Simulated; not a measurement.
The cell is COD entry 1523503, as deposited and not checked against the literature; nothing was relaxed. The listed cell was then made from it by scaling, straining or moving an atom.

ZrOs: DFT, PBE, all-electron LAPW, scalar-relativistic. What sets it apart from a plain run of this crystal: xy engineering shear strain of +1 %.

Command: `dft run input.yaml --threads 1 --pin off --max-ram 2048MiB --backend cpu --events-out ev --progress --plain --runs-dir out` The run took 2.5 min on 1 thread of Arm Neoverse V2, with other jobs on the host, peak memory 1.5 GiB.

```yaml
crystal:
  lattice:
    - [3.263, 0.016315, 0.0]
    - [0.016315, 3.263, 0.0]
    - [0.0, 0.0, 3.263]
  atoms:
    - { symbol: Zr, position: [0.5, 0.5, 0.5] }
    - { symbol: Os, position: [0.0, 0.0, 0.0] }
kpoints:
  mp_grid: { grid: [13, 13, 13] }
scf:
  occupations: { method: fermi_dirac, width: 0.03 }
hamiltonian:
  xc: pbe
  pseudopotentials: { kind: all_electron, lapw: { basis_error: 0.00025 } }
output:
  forces: true
  stress: true
  eigenvalues: true
```

Output (standing set-up lines are left out):

```
LAPW: plane waves up to 8.469 Å⁻¹, error target 2.5e-4 eV per atom; small_component_spin mean_spin; Zr in spheres of 1.354 Å, 30 of its electrons in bands, Dirac shells []; Os in spheres of 1.463 Å, 40 of its electrons in bands, Dirac shells []
Crystal: 2 atoms, lattice volume = 34.741 Å³
Basis set: ecut = 273.27542663745004 eV, 365 PW (Γ), exchange–correlation at level 2
Symmetry: 8 space group operations
Space group: Cmmm (ITA 65), of the structure as read, at distance tolerance 3.3e-5 Å
k-points: 343 of 2197
iter 1 solved again at ethr=4.90e-4 eV; its pass at ethr=1.00e-1 eV (dr2=3.43e-1 eV) is discarded
SCF iter   1: F=—  HF=-567354.335437 eV  |F-HF|=—  |Δ(HF+E_count)|=         —  Δρ=2.79e-2  dr2=3.43e-1  ethr=4.90e-4  ⟨swp⟩=2.5  Hψ=88228  notcnv=0
preconditioner: auto → Kerker (q_TF=auto, 3.066 Å⁻¹)  [metal: Δε(μ)=0.044 eV  Ē_g=15.373 eV  σ=0.030 eV  W_gap=0.32  n_scr=18 (ndim 8)  ℏωp=26.7 eV  f_vac=0.000  D(μ)=0.46/eV (n_scr^D=0)]
SCF iter   2: F=—  HF=-567354.152721 eV  |F-HF|=—  |Δ(HF+E_count)|=   1.83e-1  Δρ=2.05e-2  dr2=2.64e-1  ethr=4.90e-4  ⟨swp⟩=2.0  Hψ=45577  notcnv=0
SCF iter   3: F=—  HF=-567354.152752 eV  |F-HF|=—  |Δ(HF+E_count)|=   3.08e-5  Δρ=1.11e-2  dr2=3.58e-2  ethr=3.77e-4  ⟨swp⟩=2.0  Hψ=43369  notcnv=0
SCF iter   4: F=—  HF=-567354.105494 eV  |F-HF|=—  |Δ(HF+E_count)|=   4.73e-2  Δρ=8.73e-3  dr2=5.18e-2  ethr=5.11e-5  ⟨swp⟩=2.0  Hψ=45504  notcnv=0  defer=1
iter 5 solved again at ethr=4.52e-6 eV; its pass at ethr=5.11e-5 eV (dr2=3.16e-3 eV) is discarded
SCF iter   5: F=—  HF=-567354.102935 eV  |F-HF|=—  |Δ(HF+E_count)|=         —  Δρ=2.36e-3  dr2=3.16e-3  ethr=4.52e-6  ⟨swp⟩=2.0  Hψ=69336  notcnv=0
the basis was enlarged: its passes take 2.2 MiB over the memory plan, 1 of 1 planned eigensolver slots
SCF iter   6: F=—  HF=-567354.102793 eV  |F-HF|=—  |Δ(HF+E_count)|=   1.41e-4  Δρ=9.49e-4  dr2=3.29e-4  ethr=4.51e-6  ⟨swp⟩=2.0  Hψ=43175  notcnv=0
SCF iter   7: F=—  HF=-567354.102751 eV  |F-HF|=—  |Δ(HF+E_count)|=   4.19e-5  Δρ=5.66e-4  dr2=1.66e-4  ethr=4.69e-7  ⟨swp⟩=2.0  Hψ=43175  notcnv=0
SCF iter   8: F=—  HF=-567354.102730 eV  |F-HF|=—  |Δ(HF+E_count)|=   2.17e-5  Δρ=2.20e-4  dr2=2.11e-5  ethr=2.37e-7  ⟨swp⟩=2.0  Hψ=43175  notcnv=0
SCF iter   9: F=—  HF=-567354.102730 eV  |F-HF|=—  |Δ(HF+E_count)|=   4.33e-7  Δρ=3.16e-5  dr2=2.78e-7  ethr=3.02e-8  ⟨swp⟩=2.0  Hψ=43175  notcnv=0
SCF iter  10: F=-567354.102730 eV  HF=-567354.102730 eV  |F-HF|=8.50e-9  |Δ(HF+E_count)|=   5.91e-8  Δρ=1.16e-5  dr2=4.43e-8  ethr=3.97e-10  ⟨swp⟩=2.0  Hψ=43179  notcnv=0
SCF 1 converged in 10 iterations: F = -567354.102730 eV  dr2 = 4.43e-8
SCF converged after 10 iterations
Free energy (F): -567354.102730 eV
Harris-Foulkes:  -567354.102730 eV  (|F-HF|=8.50e-9)
Internal energy: -567354.100771 eV  (E = F + TS)
E sigma→0 (E₀):  -567354.101751 eV
Entropy (-TS):   -0.001959 eV (-0.979 meV/atom)
Fermi energy:    23.770938 eV
--- Per-component energies (eV) ---
  E_band       = -6748.805966
  E_kinetic    = 630464.894368
  E_xc         = -12371.227980
  E_electrostatic = -1185447.767159  (all electrons and nuclei)
  E_smearing   = -0.001959  (= −TS)
  E_closure    = 0.000000  (closes the sum)
  E_atoms      = -567334.722843  (free atoms, spherical and without spin; not in F)
  Σ components = -567354.102730   (vs F -567354.102730, Δ=0.00e0)
  Basis errors (estimates in eV, not in F): energy 6.1e-5 per atom: plane waves 4.9e-5 (2.5e-5 summed), levels above the bands 2.2e-120, relativity 1.3e-8, radial functions 1.2e-5, core shells 7.8e-8; eigenvalues (radial functions only) 7.5e-7; not estimated: angular momenta, meshes, grids; target (lapw.basis_error) 2.5e-4; muffin-tin radii Zr 1.354 Å, Os 1.463 Å
--- Forces (eV/Å), atoms counted from 1 ---
  atom   1  Zr    -0.00000000     0.00000000     0.00000000
  atom   2  Os    -0.00000000     0.00000000     0.00000000
  max |Σ_I F_I| component: 2.05e-29 eV/Å
--- Stress (GPa, compression-positive) ---
        3.862925      -0.934903       0.000000
       -0.934903       3.862925      -0.000000
        0.000000      -0.000000       3.895916
  P = ⅓ Tr σ = 3.8739 GPa (38.739 kbar)
--- Band table (eV; the first three rows and the last of 343) ---
  k-point 0: bands = ["-374.8104", "-287.6920", "-287.6919", "-287.6918", "-243.2568", "-243.2567", "-243.1789", "-243.1782", "-243.1775", "-144.8567", "-144.8567", "-144.8486", "-144.8483", "-144.8480", "-62.1506", "-24.9742", "-22.7960", "-22.7954", "-22.7947", "-22.7528", "-22.7514", "-22.7502", "-22.6964", "-21.5692", "-21.5659", "-21.5627", "-2.8400", "-2.8369", "-2.8336", "15.7997", "18.5828", "18.5838", "22.1123", "22.1717", "22.2344", "25.9183", "25.9202", "28.8802", "28.9533", "29.0301", "31.7618", "31.8142"]
  k-point 1: bands = ["-374.8104", "-287.6920", "-287.6919", "-287.6918", "-243.2568", "-243.2567", "-243.1789", "-243.1782", "-243.1775", "-144.8567", "-144.8567", "-144.8486", "-144.8483", "-144.8480", "-62.1505", "-24.9732", "-22.7959", "-22.7955", "-22.7947", "-22.7528", "-22.7515", "-22.7502", "-22.6964", "-21.5687", "-21.5686", "-21.5622", "-2.8683", "-2.8393", "-2.8327", "15.9301", "18.6442", "18.6867", "22.0995", "22.2120", "22.2153", "25.7475", "25.9777", "28.3479", "28.4723", "28.8533", "31.4110", "32.4303"]
  k-point 2: bands = ["-374.8104", "-287.6920", "-287.6919", "-287.6918", "-243.2568", "-243.2567", "-243.1789", "-243.1782", "-243.1775", "-144.8567", "-144.8567", "-144.8486", "-144.8483", "-144.8480", "-62.1501", "-24.9705", "-22.7959", "-22.7957", "-22.7947", "-22.7527", "-22.7515", "-22.7501", "-22.6964", "-21.5760", "-21.5672", "-21.5608", "-2.9546", "-2.8375", "-2.8301", "16.3090", "18.8229", "18.9786", "22.0698", "22.1676", "22.3285", "25.2787", "26.1197", "27.3811", "27.4709", "28.5757", "30.4750", "33.8045"]
  k-point 342: bands = ["-374.8104", "-287.6920", "-287.6919", "-287.6918", "-243.2568", "-243.2567", "-243.1789", "-243.1782", "-243.1775", "-144.8567", "-144.8567", "-144.8486", "-144.8483", "-144.8480", "-62.1439", "-24.8572", "-22.7972", "-22.7966", "-22.7960", "-22.7522", "-22.7508", "-22.7495", "-22.6956", "-21.6308", "-21.6285", "-21.6262", "-3.2329", "-3.2323", "-3.2305", "20.6809", "20.8095", "20.8415", "21.6038", "21.6457", "21.6720", "24.4391", "24.4416", "27.9762", "28.9089", "28.9121", "33.8607", "34.4786"]
```
